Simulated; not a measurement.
Ti3AlC: relaxation of cell and atoms with PBE

The system is Ti3AlC.

```xyz
5
Lattice="4.1699 0.0000 0.0000 0.0000 4.1699 0.0000 0.0000 0.0000 4.1699" Properties=species:S:1:pos:R:3 pbc="T T T"
Ti    0.0000    2.0850    2.0850
Ti    2.0850    0.0000    2.0850
Ti    2.0850    2.0850    0.0000
Al    0.0000    0.0000    0.0000
C     2.0850    2.0850    2.0850
```

The cell comes from a database or a generator and needn't be the stable form of this composition.

| Property | Result |
| --- | --- |
| Program | unnamed code |
| Task | relaxation of cell and atoms |
| Functional | PBE |
| Potentials or basis | built-in PAW |
| Cutoff | 420 eV (not typed: the program's choice for these potentials) |
| k mesh | 5 × 5 × 5 |
| Occupations | fermi-dirac, width 0.05 eV |
| Spin | no spin polarisation |

```yaml
Relaxed_volume: 14.60 Å³/atom
Relaxed_cell: a = 4.179 Å, b = 4.179 Å, c = 4.179 Å, α = 90.00°, β = 90.00°, γ = 90.00°
Space_group_after_relaxing_to_0.05_Å: Pm-3m (No. 221)
Energy_gained_by_relaxing: 0.3 meV/atom
Ionic_steps: 4
Pressure_after_relaxing: 0.0 GPa
Band_gap_on_the_k_mesh: none (metal or under the smearing width)
```

The path:
```csv
step,energy change (eV),largest force (eV/Å),volume (Å³)
1,0.0000,0.0000,72.51
2,-0.0012,0.0000,73.06
3,-0.0012,0.0000,72.99
4,-0.0015,0.0000,72.99
```

Final structure:
```
Ti Al C
1.0
     4.17914    0.00000    0.00000
     0.00000    4.17914    0.00000
     0.00000    0.00000    4.17914
Ti Al C
3 1 1
Direct
  0.00000 0.50000 0.50000
  0.50000 0.00000 0.50000
  0.50000 0.50000 0.00000
  0.00000 0.00000 0.00000
  0.50000 0.50000 0.50000
```

Levels at points of the mesh, in eV from the Fermi level:
| k point | band 19 | band 20 | band 21 | band 22 | band 23 | band 24 | band 25 | band 26 |
| --- | --- | --- | --- | --- | --- | --- | --- | --- |
| (0.00, 0.00, 0.00) | -1.82 | -1.53 | -1.53 | -1.53 | 1.32 | 1.32 | 1.32 | 2.07 |

Run time: 3.8 s on 2 threads of Arm Neoverse V2, with other jobs on the host, peak memory 0.34 GiB.

Caveat: the plane-wave basis is chosen anew once the cell has moved, so the energies of steps on either side of that aren't comparable.
